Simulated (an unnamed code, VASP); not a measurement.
**Na2S in VASP and in the unnamed code**

```
Na S
1.0
     4.55279    0.00000    0.00000
    -2.27640    3.94284    0.00000
     0.00000    0.00000   22.57601
Na S
4 2
Cartesian
  0.0000 0.0000 8.5000
  0.0000 2.6286 10.3587
  2.2764 1.3143 12.2179
  0.0000 0.0000 14.0441
  2.2764 1.3143 9.4293
  0.0000 2.6286 13.1957
```

Alike in both runs: functional PBE; dispersion D3(BJ); k mesh 6 × 6 × 1; occupations gaussian, width 0.05 eV; no spin polarisation.

The unnamed code relaxed the structure, and its values are those at the end. VASP's run is a single point on that final structure, the one shown.

|  | VASP | unnamed code |
| --- | --- | --- |
| version | VASP 6.6.1 | unnamed code |
| potentials or method | VASP PAW PBE potentials, release 64 (Na_pv, S) | scalar-relativistic, plane waves, PAW |
| plane-wave cutoff (eV) | 520 | 420 |
| valence electrons in the cell | 40 | 48 |

|  | VASP | unnamed code | unnamed code less VASP |
| --- | --- | --- | --- |
| gap on the k mesh at the Fermi level (eV) | 2.30 | 2.31 | +0.004 |
| least direct gap on the mesh (eV) | 2.30 | 2.31 | +0.004 |
| rms of the force components (eV/Å) | 0.074 | 0.073 | -0.0005 |

The functional is the same, so the differences come from potentials, cutoffs and numerics. The two sets of potentials don't hold the same shells in valence.
